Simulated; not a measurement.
## MoPd under changes of volume

One of the cells (15.434 Å³/atom); the others are scaled copies at fixed shape and fractional positions:

```
CELL_PARAMETERS angstrom
2.79390 0.00000 0.00000
-1.39695 2.41958 0.00000
0.00000 0.00000 4.56637
ATOMIC_POSITIONS crystal
Pd 0.33333 0.66667 0.00000
Mo 0.66667 0.33333 0.50000
```

The cell comes from a database or a generator and needn't be the stable form of this composition.

- Program: an electronic-structure code
- Functional: PBE
- Potentials or basis: built-in PAW
- Cutoff: 420 eV (not typed: the program's choice for these potentials)
- k mesh: 11 × 11 × 6
- Occupations: fermi-dirac, width 0.05 eV
- Spin: no spin polarisation

```tsv
volume (Å³/atom)	energy over the lowest point (meV/atom)	pressure (GPa)
14.508	30.88	13.6
14.817	10.44	7.8
15.126	0.53	2.7
15.434	0.00	-1.9
15.743	7.81	-6.0
16.052	23.04	-9.6
16.361	?	?
```

**Question.** What does the run at 16.361 Å³/atom give?

**Answer.** Energy over the lowest point 44.86 meV/atom; pressure -12.8 GPa.

Worked out: A Birch-Murnaghan fit of order 3 (a polynomial in V^(-2/3)) to the other rows has its minimum at 15.30 Å³/atom with B0 = V·E''(V) = 225 GPa and B' = 4.8 at fixed shape and positions, which overstates the stiffness. It gives 44.89 meV/atom at 16.361 Å³/atom, against the run's 44.86, and -dE/dV = -12.9 GPa, against -12.8.

Energies are extrapolated to zero smearing.

Cost: 7 timed runs behind this (PBE single point; inputs of 2 atoms) needed 0.93 to 1.3 s of wall time each (median 1 s), on 2 threads of Intel Xeon 6975P-C (Granite Rapids). Launch command: `dft run input.yaml --threads 2 --pin off --max-ram 5120MiB --backend cpu --events-out ev --progress --plain --runs-dir out`. The hosts were shared, so the times are rough. The program was a development build.
